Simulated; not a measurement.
BaF2:

```
CELL_PARAMETERS angstrom
4.45539 0.00000 0.00000
-2.22770 3.85848 0.00000
0.00000 0.00000 6.21667
ATOMIC_POSITIONS crystal
Ba 0.66667 0.33333 0.75000
Ba 0.33333 0.66667 0.25000
F 0.33333 0.66667 0.75000
F 0.66667 0.33333 0.25000
F 0.00000 0.00000 0.00000
F 0.00000 0.00000 0.50000
```

The cell comes from a database or a generator and needn't be the stable form of this composition.

Base run:

* Program: an electronic-structure code
* Functional: PBEsol
* Potentials or basis: all-electron LAPW, scalar-relativistic
* Cutoff: 237 eV
* Density cutoff: 947 eV
* Basis error allowed: 0.001 eV/atom
* k mesh: 7 × 7 × 5
* Occupations: fermi-dirac, width 0.05 eV
* Spin: no spin polarisation

Its results: band gap on the k mesh 5.80 eV, direct; pressure -4.5 GPa.

Q: The run is repeated on the same cell with these changes: functional from PBEsol to LDA; basis error allowed from 0.001 eV/atom to 0.002 eV/atom. What comes out?

A: Band gap on the k mesh 5.69 eV, direct; pressure -7.7 GPa.

Caveats: spin-orbit coupling is left out, which moves the levels of the heavy elements; an odd mesh through Γ misses points on the zone boundary, where band edges often lie (some runs).

Not every run made on this cell is shown here.

Wall time of the runs with 6 atoms in the input: PBEsol single point, 16 s on 4 threads of Intel Xeon at 2.5 GHz (Skylake/Cascade Lake); LDA band structure, 17 s on 4 threads of Arm Neoverse V2. The times give a sense of scale, and aren't a controlled comparison. The hosts were shared with other jobs. The program was a development build.
